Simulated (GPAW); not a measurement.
NbH2:

```
CELL_PARAMETERS angstrom
0.00000 2.28150 2.28150
2.28150 0.00000 2.28150
2.28150 2.28150 0.00000
ATOMIC_POSITIONS crystal
Nb 0.00000 0.00000 0.00000
H 0.75000 0.75000 0.75000
H 0.25000 0.25000 0.25000
```

```yaml
Program: GPAW 26.7.0
Task: single point
Functional: PBE
Potentials_or_basis: GPAW PAW data sets (gpaw-data 1.2.1)
Cutoff: 600 eV
Basis: pw
k_mesh: 10 × 10 × 10
Occupations: fermi-dirac, width 0.05 eV
Spin: no spin polarisation
```

On this cell: pressure -1.5 GPa; largest force zero by symmetry; band gap on the k mesh none (metal or under the smearing width).

The same run follows on a disturbed copy (atoms moved at random, drawn with an rms of 0.05 Å):

```
Nb H
1.0
     0.00000    2.28150    2.28150
     2.28150    0.00000    2.28150
     2.28150    2.28150    0.00000
Nb H
1 2
Direct
  0.01677 0.99267 0.00338
  0.75739 0.73984 0.74949
  0.24465 0.25261 0.24535
```

Question: What changes?

Answer: The energy (extrapolated to zero smearing) moves by +5.3 meV/atom; pressure -1.2 GPa; largest force 0.459 eV/Å; band gap on the k mesh none (metal or under the smearing width).

Forces on the atoms (eV/Å):
```
Nb  -0.063 -0.399 -0.219
H    0.067  0.082  0.108
H   -0.004  0.317  0.111
```

Stress tensor (GPa, compression positive):
```
-1.11  0.01  1.28
 0.01 -1.36 -0.44
 1.28 -0.44 -1.17
```

Of two timed runs behind this (PBE single point; inputs of 3 atoms), the shorter took 10 s of wall time and the longer 89 s, on one thread of Arm Neoverse V2. The hosts were shared with other jobs, which can slow a run.
